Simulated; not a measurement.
NbRh: levels with and without spin–orbit coupling

```xyz
2
Lattice="2.8420 0.0000 0.0000 0.0000 2.8420 0.0000 0.0000 0.0000 3.8090" Properties=species:S:1:pos:R:3 pbc="T T T"
Nb    0.0000    0.0000    0.0000
Rh    1.4210    1.4210    1.9045
```

Atom numbers follow the list: Nb1, Rh2.

Conventional cell: a = 2.842 Å, b = 2.842 Å, c = 3.809 Å, α = 90.00°, β = 90.00°, γ = 90.00°. Nb (atom 1) is surrounded by 8 Rh at 2.77 Å and 4 Nb at 2.84 Å. Rh (atom 2) has 8 Nb at 2.77 Å and 4 Rh at 2.84 Å as nearest neighbours.

The geometry is COD entry 2310202, unchecked; take it as a test cell.

Methods: DFT, PBE, all-electron LAPW, scalar-relativistic; DFT, PBE, all-electron LAPW, Dirac equation with spin-orbit coupling.

The runs use a Γ-centred 14×14×11 k mesh, Fermi–Dirac smearing of 0.05 eV, basis error target 1 meV/atom, no spin polarisation.

Levels between -6 and 3 eV, each run counted from its own valence-band top where it has a gap, else its Fermi level. Scalar levels are listed once for both spins; with the coupling every spinor state is counted. Levels near the edges of the range can cross them.

(1) At Γ (0.000, 0.000, 0.000) the scalar-relativistic levels are -5.51, -5.02, -2.28 (×2), -0.94, -0.71, 1.19. What are they with spin–orbit coupling?

(2) At A (0.500, 0.500, 0.500) the scalar-relativistic levels are -4.11, -3.51, -3.19 (×2), -1.93 (×2), -1.31, 0.55, 2.74. What are they with spin–orbit coupling?

## Answers

(1) -5.52 (×2), -5.03 (×2), -2.36 (×2), -2.22 (×2), -0.98 (×2), -0.66 (×2), 1.20 (×2).

(2) -4.13 (×2), -3.52 (×2), -3.24 (×2), -3.17 (×2), -1.98 (×2), -1.89 (×2), -1.30 (×2), 0.55 (×2), 2.74 (×2).

Of two timed runs behind this (inputs of 2 atoms), the shorter needed 81 s of wall time and the longer 16 min, on one thread of Arm Neoverse V1. Launch command: `dft run input.yaml --threads 1 --pin off --max-ram 2048MiB --backend cpu --events-out ev --progress --plain --runs-dir out`. The hosts were shared with other jobs. The program was a development build.
